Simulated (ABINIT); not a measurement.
Runs of ABINIT 10.8.3 (patched build) on TlBr. The structure is cubic, space group Pm-3m (No. 221). The conventional cell has a = 3.980 Å, b = 3.980 Å, c = 3.980 Å, α = 90.00°, β = 90.00°, γ = 90.00°. Tl (site symmetry m-3m) is surrounded by 8 Br at 3.45 Å. Br (site symmetry m-3m) is surrounded by 8 Tl at 3.45 Å. 

```csv
task,level,potentials or basis,spin,k mesh,cutoff (eV),fine-grid cutoff,gap on the mesh (eV),pressure (GPa)
band structure,PBEsol,PseudoDojo NC SR PBEsol v0.4.1 standard,off,7 × 7 × 7,844,-,-,-1.2
single point,PBEsol,JTH PAW PBE v2.0,off,4 × 4 × 4,599,1197.3 eV,1.73,(a)
band structure,revPBE,JTH PAW PBE v2.0,"SOC, no magnetisation",7 × 7 × 7,599,1197.3 eV,-,2.5
band structure,PBE,JTH PAW PBE v2.0,off,7 × 7 × 7,599,1197.3 eV,-,1.2
band structure,SOGGA,JTH PAW PBE v2.0,"SOC, no magnetisation",7 × 7 × 7,599,1197.3 eV,-,-1.8
single point,LDA,JTH PAW LDA v2.0,off,4 × 4 × 4,463,925.187 eV,(b),-
```

Alike in all rows: cell as given; smearing fermi-dirac 0.05 eV.

Fill in the values left out.

(a) -1.1; (b) 1.66.

Caveats: the PAW data sets were made with another functional, which shifts forces and pressure a little (some runs); spin-orbit coupling is left out, which moves the levels of the heavy elements (some runs); spin-orbit coupling is left out, which as a rule narrows the gap of such compounds by several tenths of an eV (some runs).

A k mesh can miss the band edges, and rows without SOC leave out spin-orbit coupling on Br, Tl.

Wall times with 2 atoms in the input: LDA single point, 6.5 s; PBEsol single point, 19 s; PBE band structure, 65 s; PBEsol band structure, 67 s; revPBE band structure with spin-orbit coupling, 3.9 min; SOGGA band structure with spin-orbit coupling, 4.6 min. They ran on one thread of Intel Xeon at 2.7 GHz. Launch command: `abinit run.abi > log 2>&1`. The times give a sense of scale, and aren't a controlled comparison. The hosts were shared with other jobs.
